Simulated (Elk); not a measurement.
# Sn (Im-3m) in Elk: equation of state

How stiff is Sn in PBEsol, and what volume does it want? The cell is scaled to several volumes.

Program: Elk 11.2.3 (patched build). These are calculated values, not measurements. Logs are shortened: lines on timing, memory, paths and dates and some standing lists are left out, and cuts for length are marked.

**1. Starting point**

The structure is cubic, space group Im-3m (No. 229). Conventional cell: a = 3.789 Å, b = 3.789 Å, c = 3.789 Å, α = 90.00°, β = 90.00°, γ = 90.00°. Sn (site symmetry m-3m) is surrounded by 8 Sn at 3.28 Å.

This isn't the form of Sn at room conditions, which is tetragonal (white tin).

**2. Equation of state, PBEsol, 25.57 Å³/atom (volume scaled by 0.94)**

elk.in

```
tasks
  0

xctype
  22

rgkmax
  10.0

gmaxvr
  20.0

lmaxapw
  10

lmaxo
  8

nrmtscf
  1.5

nxlo
  2

lorbcnd
  .true.

nempty
  8

epspot
  1e-06

epsengy
  1e-05

maxscl
  120

stype
  3

swidth
  0.001837466

tforce
  .true.

sppath
  './'

avec
  -3.50728369374 3.50728369374 3.50728369374
  3.50728369374 -3.50728369374 3.50728369374
  3.50728369374 3.50728369374 -3.50728369374

atoms
  1
  'Sn.in'
  1
  0.0000000000 0.0000000000 0.0000000000   0.000 0.000 0.000

ngridk
  10 10 10
```

Sn.in

```
 'Sn'                                       : spsymb
 'tin'                                      : spname
  -50.0000                                  : spzn
   216395.0922                              : spmass
  0.282843E-06    2.6000    49.2770    600    : rminsp, rmt, rmaxsp, nrmt
  17                                        : nstsp
   1   0   1   2.00000  T                   : nsp, lsp, ksp, occsp, spcore
   2   0   1   2.00000  T
   2   1   1   2.00000  T
   2   1   2   4.00000  T
   3   0   1   2.00000  T
   3   1   1   2.00000  T
   3   1   2   4.00000  T
   3   2   2   4.00000  T
   3   2   3   6.00000  T
   4   0   1   2.00000  T
   4   1   1   2.00000  F
   4   1   2   4.00000  F
   4   2   2   4.00000  F
   4   2   3   6.00000  F
   5   0   1   2.00000  F
   5   1   1   1.00000  F
   5   1   2   1.00000  F
   1                                        : apword
    0.1500   0  F                           : apwe0, apwdm, apwve
   0                                        : nlx
   5                                        : nlorb
   0   2                                    : lorbl, lorbord
    0.1500   0  F                           : lorbe0, lorbdm, lorbve
    0.1500   1  F
   1   2                                    : lorbl, lorbord
    0.1500   0  F                           : lorbe0, lorbdm, lorbve
    0.1500   1  F
   2   2                                    : lorbl, lorbord
    0.1500   0  F                           : lorbe0, lorbdm, lorbve
    0.1500   1  F
   1   2                                    : lorbl, lorbord
    0.1500   0  F                           : lorbe0, lorbdm, lorbve
   -3.1993   0  T
   2   2                                    : lorbl, lorbord
    0.1500   0  F                           : lorbe0, lorbdm, lorbve
   -0.9327   0  T
```

Potentials or basis: APW+lo converged.

Run with:

```bash
$ OMP_NUM_THREADS=2 elk
```

INFO.OUT:

```text
┌─────────────────────────┐
│ Elk code version 11.2.3 │
└─────────────────────────┘

All units are atomic (Hartree, Bohr, etc.)

┌─────────────────────────────────────────────────┐
│ Ground-state run starting from atomic densities │
└─────────────────────────────────────────────────┘

Lattice vectors :
  -3.507283694       3.507283694       3.507283694
   3.507283694      -3.507283694       3.507283694
   3.507283694       3.507283694      -3.507283694

Reciprocal lattice vectors :
 -0.2516854552E-16  0.8957338293      0.8957338293
  0.8957338293     -0.2516854552E-16  0.8957338293
  0.8957338293      0.8957338293     -0.2516854552E-16

Unit cell volume      :    172.5729327
Brillouin zone volume :    1.437364536

Muffin-tin inner radius fraction :   0.1000000000E-01

Nuclei treated as point charges

Species : 1 (Sn)
 parameters loaded from : Sn.in
 name : tin
 nuclear charge    :   -50.00000000
 electronic charge :    50.00000000
 atomic mass :    216395.0922
 muffin-tin radius :    2.600000000
 number of radial points in muffin-tin :    897
 inner part over the whole radius :   0.9999503718E-02
 number on inner part of muffin-tin    :    646
 approximate nuclear radius :   0.8828114845E-04
 number of mesh points to nuclear radius :    336
 atomic positions (lattice), magnetic fields (Cartesian) :
  1 :   0.00000000  0.00000000  0.00000000    0.00000000  0.00000000  0.00000000

Total number of atoms per unit cell :    1
Total muffin-tin volume :    73.62217664
 ratio of muffin-tin to unit cell volume :   0.4266148548

Spin treatment :
 spin-unpolarised

Number of Bravais lattice symmetries :   48
Number of crystal symmetries         :   48
Crystal has inversion symmetry
Real symmetric eigensolver will be used

k-point grid :     10    10    10
k-point offset :    0.000000000       0.000000000       0.000000000
k-point set is reduced with full crystal symmetry group
Total number of k-points :       47

Muffin-tin radius times maximum |G+k| :    10.00000000
 using average radius
Maximum |G+k| for APW functions       :    3.846153846
Maximum (1/2)|G+k|²                   :    7.396449704
Maximum |G| for potential and density :    20.00000000
Constant for pseudocharge density :   13
 order of it for each species :   20
 order of it for pair densities of each species (exact exchange by exxq0 0: 22) :   19
Radial integration step length :    1

G-vector grid sizes :     40    40    40
Number of G-vectors :    23311

Maximum angular momentum used for
 APW functions            :   10
 outer part of muffin-tin :    8
 inner part of muffin-tin :    2

Total nuclear charge    :   -50.00000000
Total core charge       :    30.00000000
Total valence charge    :    20.00000000
Total excess charge     :    0.000000000
Total electronic charge :    50.00000000

Effective Wigner radius, rₛ :   0.9375001704

Number of empty states         :      8
Total number of valence states :     19
Total number of core states    :     30

Conduction state local-orbitals added automatically
Third-order local-orbitals added for an l without core states : F
Total number of local-orbitals :    114

Exchange-correlation functional :     22     0     0
 PBEsol, Phys. Rev. Lett. 100, 136406 (2008)
 gradient requirement :    1
 generalised gradient approximation (GGA)

Smearing type :    3
[... 16 lines left out ...]

Energies :
 Fermi                       :     0.15146011749680
 sum of occupied eigenvalues :     -3732.1682317164
 electron kinetic            :      6500.3591143220
 core electron kinetic       :      6264.0870539972
 Coulomb                     :     -12514.450427166
 Coulomb potential           :     -10015.681801544
 nuclear-nuclear             :     -648.51352344339
 electron-nuclear            :     -13729.509807160
 Madelung                    :     -7506.6095263942
 xc potential                :     -216.84554449406
 exchange                    :     -159.47994885029
 correlation                 :     -3.0543814704484
 electron entropic           :    -0.20868584009521E-03
 total energy                :     -6176.6258518509

Density of states at Fermi energy :    19.48156804
 (states/Hartree/unit cell)

Estimated indirect band gap :   0.1764494974E-02
 from k-point 45 to k-point 11
Estimated direct band gap   :   0.1082541749E-01
 at k-point 45

Charges :
 core                        :    30.00000000
 valence                     :    20.00000000
 interstitial                :    1.939669304
 muffin-tins (core leakage)
  species : 1 (Sn)
   atom 1                    :    48.06033070     (  0.6783095558E-04)
 total in muffin-tins        :    48.06033070
 total calculated charge     :    49.99994809
 total charge                :    50.00000000
 error                       :   0.5190587429E-04

┌─────────────────┐
│ Loop number : 2 │
└─────────────────┘

Energies :
 Fermi                       :     0.15253063690185
 sum of occupied eigenvalues :     -3732.1380353195
 electron kinetic            :      6500.3430410799
 core electron kinetic       :      6264.0650164988
 Coulomb                     :     -12514.472477820
 Coulomb potential           :     -10015.672536411
 nuclear-nuclear             :     -648.51352344339
 electron-nuclear            :     -13729.562037717
 Madelung                    :     -7506.6362096141
 xc potential                :     -216.80853998839
 exchange                    :     -159.48108982984
 correlation                 :     -3.0543927902345
 electron entropic           :    -0.20895615053635E-03
 total energy                :     -6176.6651283159

Density of states at Fermi energy :    19.50895033
 (states/Hartree/unit cell)

Estimated indirect band gap :   0.1743165691E-02
 from k-point 45 to k-point 11
Estimated direct band gap   :   0.1078783701E-01
 at k-point 45

Charges :
 core                        :    30.00000000
 valence                     :    20.00000000
 interstitial                :    1.939266107
 muffin-tins (core leakage)
  species : 1 (Sn)
   atom 1                    :    48.06073389     (  0.6779598403E-04)
 total in muffin-tins        :    48.06073389
 total calculated charge     :    49.99994814
 total charge                :    50.00000000
 error                       :   0.5185734763E-04

RMS change in Kohn-Sham potential (target) :   0.6546822566E-01 (  0.1000000000E-05)
Absolute change in total energy (target)   :   0.3927646499E-01 (  0.1000000000E-04)

[... 12 loops left out; their totals and residuals stand in TOTENERGY.OUT and RMSDVS.OUT ...]

┌──────────────────┐
│ Loop number : 15 │
└──────────────────┘

Energies :
 Fermi                       :     0.27716183002429
 sum of occupied eigenvalues :     -3727.1188968547
 electron kinetic            :      6501.6665512733
 core electron kinetic       :      6264.2696298046
 Coulomb                     :     -12515.424451364
 Coulomb potential           :     -10015.017822068
 nuclear-nuclear             :     -648.51352344339
 electron-nuclear            :     -13732.009726752
 Madelung                    :     -7507.9155403297
 xc potential                :     -213.76762606010
 exchange                    :     -159.53638290716
 correlation                 :     -3.0548798079189
 electron entropic           :    -0.22809702526048E-03
 total energy                :     -6176.3493909024

Density of states at Fermi energy :    21.37083418
 (states/Hartree/unit cell)

Estimated indirect band gap :   0.1711766272E-02
 from k-point 11 to k-point 4
Estimated direct band gap   :   0.7994722843E-02
 at k-point 45

Charges :
 core                        :    30.00000000
 valence                     :    20.00000000
 interstitial                :    1.910513355
 muffin-tins (core leakage)
  species : 1 (Sn)
   atom 1                    :    48.08948665     (  0.6567608836E-04)
 total in muffin-tins        :    48.08948665
 total calculated charge     :    49.99995166
 total charge                :    50.00000000
 error                       :   0.4833991288E-04

RMS change in Kohn-Sham potential (target) :   0.5108788387E-08 (  0.1000000000E-05)
Absolute change in total energy (target)   :   0.8183823411E-05 (  0.1000000000E-04)

Convergence targets achieved

┌──────────────────┐
│ Loop number : 16 │
└──────────────────┘

Energies :
 Fermi                       :     0.27716183115072
 sum of occupied eigenvalues :     -3727.1188968351
 electron kinetic            :      6501.6665512963
 core electron kinetic       :      6264.2696298461
 Coulomb                     :     -12515.424451371
 Coulomb potential           :     -10015.017822062
 nuclear-nuclear             :     -648.51352344339
 electron-nuclear            :     -13732.009726767
 Madelung                    :     -7507.9155403398
 xc potential                :     -213.76762606940
 exchange                    :     -159.53638290751
 correlation                 :     -3.0548798078804
 electron entropic           :    -0.22809702751456E-03
 total energy                :     -6176.3493908870

Density of states at Fermi energy :    21.37083439
 (states/Hartree/unit cell)

Estimated indirect band gap :   0.1711766359E-02
 from k-point 11 to k-point 4
Estimated direct band gap   :   0.7994722443E-02
 at k-point 45

Charges :
 core                        :    30.00000000
 valence                     :    20.00000000
 interstitial                :    1.910513352
 muffin-tins (core leakage)
  species : 1 (Sn)
   atom 1                    :    48.08948665     (  0.6567608866E-04)
 total in muffin-tins        :    48.08948665
 total calculated charge     :    49.99995166
 total charge                :    50.00000000
 error                       :   0.4833991289E-04

┌──────────────────────────────┐
│ Self-consistent loop stopped │
└──────────────────────────────┘

Wrote STATE.OUT

Warning : forces can be off the total's slope at a low rgkmax or by a GGA

Forces :
 species :    1 (Sn)
  atom :    1
   Hellmann-Feynman          :     0.00000000    0.00000000    0.00000000
   IBS                       :     0.00000000   -0.00000000   -0.00000000
   total force               :     0.00000000    0.00000000    0.00000000
   total magnitude           :     0.00000000
```

Run time: 13 s. Hardware: 2 threads of Arm Neoverse V2, shared host; peak memory 0.1 GiB.

What came out:

```
Free energy                          : -168067.0289 eV
Band gap on the k mesh               : none (metal or under the smearing width)
Density of states at the Fermi level : 0.79 states/eV per cell
```

**3. Equation of state, PBEsol, 26.12 Å³/atom (volume scaled by 0.96)**

elk.in: that of step 2 with these lines changed.

```diff
@@ -52,5 +52,5 @@
 avec
-  -3.50728369374 3.50728369374 3.50728369374
-  3.50728369374 -3.50728369374 3.50728369374
-  3.50728369374 3.50728369374 -3.50728369374
+  -3.53198368862 3.53198368862 3.53198368862
+  3.53198368862 -3.53198368862 3.53198368862
+  3.53198368862 3.53198368862 -3.53198368862
```

Sn.in is that of step 2.

Potentials or basis: APW+lo converged.

Run with:

```bash
$ OMP_NUM_THREADS=2 elk
```

Wall time 13 s (2 threads of Arm Neoverse V2, shared host); peak memory 0.1 GiB.

Results (log left out):

```
Free energy                          : -168067.0299 eV
Band gap on the k mesh               : none (metal or under the smearing width)
Density of states at the Fermi level : 0.83 states/eV per cell
```

**4. Equation of state, PBEsol, 26.66 Å³/atom (volume scaled by 0.98)**

elk.in: that of step 3 with these lines changed.

```diff
@@ -52,5 +52,5 @@
 avec
-  -3.53198368862 3.53198368862 3.53198368862
-  3.53198368862 -3.53198368862 3.53198368862
-  3.53198368862 3.53198368862 -3.53198368862
+  -3.55634296645 3.55634296645 3.55634296645
+  3.55634296645 -3.55634296645 3.55634296645
+  3.55634296645 3.55634296645 -3.55634296645
```

Sn.in is that of step 3.

Run with:

```bash
$ OMP_NUM_THREADS=2 elk
```

It took 13 s on 2 threads of Arm Neoverse V2, shared host; peak memory 0.11 GiB.

Results (log left out):

```
Free energy                          : -168067.0272 eV
Band gap on the k mesh               : none (metal or under the smearing width)
Density of states at the Fermi level : 0.86 states/eV per cell
```

**5. Equation of state, PBEsol, 27.75 Å³/atom (volume scaled by 1.02)**

elk.in: that of step 4 with these lines changed.

```diff
@@ -52,5 +52,5 @@
 avec
-  -3.55634296645 3.55634296645 3.55634296645
-  3.55634296645 -3.55634296645 3.55634296645
-  3.55634296645 3.55634296645 -3.55634296645
+  -3.60408481054 3.60408481054 3.60408481054
+  3.60408481054 -3.60408481054 3.60408481054
+  3.60408481054 3.60408481054 -3.60408481054
```

Sn.in is that of step 4.

Run with:

```bash
$ OMP_NUM_THREADS=2 elk
```

It took 14 s on 2 threads of Arm Neoverse V2, shared host; peak memory 0.11 GiB.

Results (log left out):

```
Free energy                          : -168067.0125 eV
Band gap on the k mesh               : none (metal or under the smearing width)
Density of states at the Fermi level : 0.91 states/eV per cell
```

**6. Equation of state, PBEsol, 28.29 Å³/atom (volume scaled by 1.04)**

elk.in: that of step 5 with these lines changed.

```diff
@@ -52,5 +52,5 @@
 avec
-  -3.60408481054 3.60408481054 3.60408481054
-  3.60408481054 -3.60408481054 3.60408481054
-  3.60408481054 3.60408481054 -3.60408481054
+  -3.62748861449 3.62748861449 3.62748861449
+  3.62748861449 -3.62748861449 3.62748861449
+  3.62748861449 3.62748861449 -3.62748861449
```

Sn.in is that of step 5.

Potentials or basis: APW+lo converged.

Run with:

```bash
$ OMP_NUM_THREADS=2 elk
```

Run time: 14 s. Hardware: 2 threads of Arm Neoverse V2, shared host; peak memory 0.11 GiB.

It converged, with:

```
Free energy                          : -168067.0012 eV
Band gap on the k mesh               : none (metal or under the smearing width)
Density of states at the Fermi level : 0.94 states/eV per cell
```

**7. Equation of state, PBEsol, 28.84 Å³/atom (volume scaled by 1.06)**

elk.in: that of step 6 with these lines changed.

```diff
@@ -52,5 +52,5 @@
 avec
-  -3.62748861449 3.62748861449 3.62748861449
-  3.62748861449 -3.62748861449 3.62748861449
-  3.62748861449 3.62748861449 -3.62748861449
+  -3.65059426048 3.65059426048 3.65059426048
+  3.65059426048 -3.65059426048 3.65059426048
+  3.65059426048 3.65059426048 -3.65059426048
```

Sn.in is that of step 6.

Run with:

```bash
$ OMP_NUM_THREADS=2 elk
```

Run time: 14 s. Hardware: 2 threads of Arm Neoverse V2, shared host; peak memory 0.11 GiB.

Results (log left out):

- Free energy: -168066.9877 eV
- Band gap on the k mesh: none (metal or under the smearing width)
- Density of states at the Fermi level: 0.98 states/eV per cell

**8. Equation of state, PBEsol**

This step only gathers the single runs of the series.

What came out:

```
Equilibrium volume                      : 25.98 Å³/atom
Bulk modulus                            : 52 GPa
Pressure derivative of the bulk modulus : 4.7 (rough: it moves with the points fitted)
```

Energy against volume, from the lowest point:
```tsv
volume (Å³/atom)	energy (meV/atom)
25.573	0.99
26.117	0.00
26.661	2.69
27.205	8.66
27.749	17.32
28.293	28.61
28.837	42.19
```
